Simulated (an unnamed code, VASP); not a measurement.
## Two plane-wave programs on BeH2O2 (Behoite)

```xyz
20
Lattice="4.5336 0.0000 0.0000 0.0000 4.6255 0.0000 0.0000 0.0000 7.0384" Properties=species:S:1:pos:R:3 pbc="T T T"
Be    0.1930    3.2040    4.4061
Be    2.0738    1.4215    0.8869
Be    2.4598    3.7343    2.6323
Be    4.3406    0.8912    6.1515
H     1.2529    0.4182    4.0751
H     1.0139    4.2073    0.5559
H     3.5197    1.8946    2.9633
H     3.2807    2.7309    6.4825
H     1.6011    1.9029    5.5266
H     0.6657    2.7226    2.0074
H     3.8679    0.4098    1.5118
H     2.9325    4.2157    5.0310
O     0.7776    0.5269    0.3965
O     1.4892    4.0986    3.9157
O     3.0444    1.7858    6.6419
O     3.7560    2.8397    3.1227
O     0.7080    1.8247    5.1101
O     1.5588    2.8008    1.5909
O     2.9748    0.4881    1.9283
O     3.8256    4.1374    5.4475
```

Alike in both runs: functional PBE; k mesh 4 × 4 × 3; occupations fermi-dirac, width 0.02 eV; no spin polarisation.

The unnamed code relaxed the structure, and its values are those at the end. VASP's run is a single point on that final structure, the one shown.

|  | VASP | unnamed code |
| --- | --- | --- |
| version | VASP 6.6.1 | unnamed code |
| potentials or method | VASP PAW PBE potentials, release 64 (Be, H, O) | plane-wave PAW, scalar-relativistic |
| plane-wave cutoff (eV) | 520 | 420 |
| valence electrons in the cell | 64 | 64 |

|  | VASP | unnamed code | unnamed code less VASP |
| --- | --- | --- | --- |
| gap on the k mesh at the Fermi level (eV) | 5.72 | 5.73 | +0.013 |
| pressure (GPa) | 0.8 | 0.7 | -0.10 |
| rms of the force components (eV/Å) | 0.040 | 0.003 | -0.0375 |

The functional is the same, so the differences come from potentials, cutoffs and numerics. The unnamed code warned: «stress_scf_threshold_loose».

As with any semilocal functional, this PBE gap is likely too small.

Run times:

|  | unnamed code | VASP |
| --- | --- | --- |
| wall time | 47 s | not given |
| run on | 1 thread | 1 core |
| processor | Intel Xeon Platinum 8488C (Sapphire Rapids) | Intel Xeon 6975P-C (Granite Rapids) |
| launch command | `dft run input.yaml --threads 1 --pin off --max-ram 3072MiB --backend cpu --events-out ev --progress --plain --runs-dir out` | `mpirun -np 1 vasp_std > vasp.out` |

Each time is that of a single run on a shared host, so it is rough. The unnamed code's time covers its whole relaxation, of 6 steps. The unnamed code was a development build.
